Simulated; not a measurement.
HCN: convergence with ecutrho ratio

Input of the first run (ecutrho ratio 4); the others differ in this setting and in those tied to it:

The input input.yaml:

```yaml
crystal:
  lattice:
    - [-2.316058, 2.316058, 2.159901]
    - [2.316058, -2.316058, 2.159901]
    - [2.316058, 2.316058, -2.159901]
  atoms:
    - { symbol: "N", position: [0.275325, 0.280614, -0.001836] }
    - { symbol: C, position: [0.003174, 0.000852, -0.002533] }
    - { symbol: H, position: [0.755122, 0.762592, 0.015789] }
hamiltonian:
  xc: r2scan
  pseudopotentials: { kind: paw }
kpoints:
  mp_grid: { grid: [6, 6, 6] }
scf:
  occupations: { method: gaussian, width: 0.05 }
output:
  forces: true
  stress: true
  eigenvalues: true
basis:
  ecutrho_ratio: 4
```

Potentials or basis: built-in PAW.

Run with:

```bash
$ dft run input.yaml --threads 2 --pin off --max-ram 5632MiB --backend cpu --events-out ev --progress --plain --runs-dir out
```

The cell isn't the ideal one: atoms moved at random, drawn with an rms of 0.05 Å.

The cell comes from a database or a generator and needn't be the stable form of this composition.

Hardware: 2 threads of Arm Neoverse V2, on a shared host.

| ecutrho ratio | energy less the tightest run, at zero smearing (meV/atom) | SCF cycles | CPU time (s) | peak memory (GiB) |
| --- | --- | --- | --- | --- |
| 4 | 0.00 | 6 | 9.1 | 0.47 |
| 5 | 0.00 | 6 | 9.5 | 0.51 |
| 6 | 0.00 | 6 | 11 | 0.57 |
| 8 | 0.00 | 6 | 14 | 0.78 |
| 10 | 0.00 | 6 | 15 | 0.88 |
| 12 | 0.00 | 6 | 16 | 0.94 |

Against the tightest run, the energy stays within 1 meV/atom from 4 on. The tightest run that finished is the yardstick and may itself not be fully converged.
